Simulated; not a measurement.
## Two states of VClO

```xyz
12
Lattice="3.7714 0.0000 0.0000 0.0000 6.5850 0.0000 0.0000 0.0000 7.8920" Properties=species:S:1:pos:R:3 pbc="T T T"
V     0.0000    1.6462    0.9060
V     0.0000    4.9387    0.9060
V     1.8857    0.0000    6.9860
V     1.8857    3.2925    6.9860
Cl    0.0000    0.0000    2.5878
Cl    0.0000    3.2925    2.5878
Cl    1.8857    1.6462    5.3042
Cl    1.8857    4.9387    5.3042
O     0.0000    0.0000    7.5306
O     0.0000    3.2925    7.5306
O     1.8857    1.6462    0.3615
O     1.8857    4.9387    0.3615
```

Level: PBE, with U = 6.14 eV and J = 0.59 eV on V d (all-electron-ortho-atomic projectors); 420 eV; 6×3×3 Γ-centred mesh; fermi-dirac occupations (width 0.1 eV); the program, fixed geometry.

State A: V1 up, V2 up, V3 up, V4 up (collinear spin). State B: V1 up, V2 down, V3 up, V4 down (collinear spin).

Question: Which state is lower, and how do they differ?

Answer: State B is lower by 1.3 meV an atom at zero smearing.

```
state  free energy (meV/atom)  largest moment in a small sphere (μB)  net moment (μB/cell)  gap on mesh (eV)  pressure (GPa)  largest force (eV/Å)
    A                     1.3                                   1.52                  8.00              3.03             9.1                  0.71
    B                     0.0                                   1.50                  0.00              3.32             9.0                  0.71
```

Origin: a database entry at a rescaled volume. Caveats: an odd or shifted mesh can miss the band edges, so this level's true gap may be smaller.

Of two timed runs behind this (inputs of 12 atoms), the shorter needed 77 s of wall time and the longer 1.9 min, on 2 threads of Arm Neoverse V1. Launch command: `dft run input.yaml --threads 2 --pin off --max-ram 5120MiB --backend cpu --events-out ev --progress --plain --runs-dir out`. The hosts were shared with other jobs. The program was a development build.
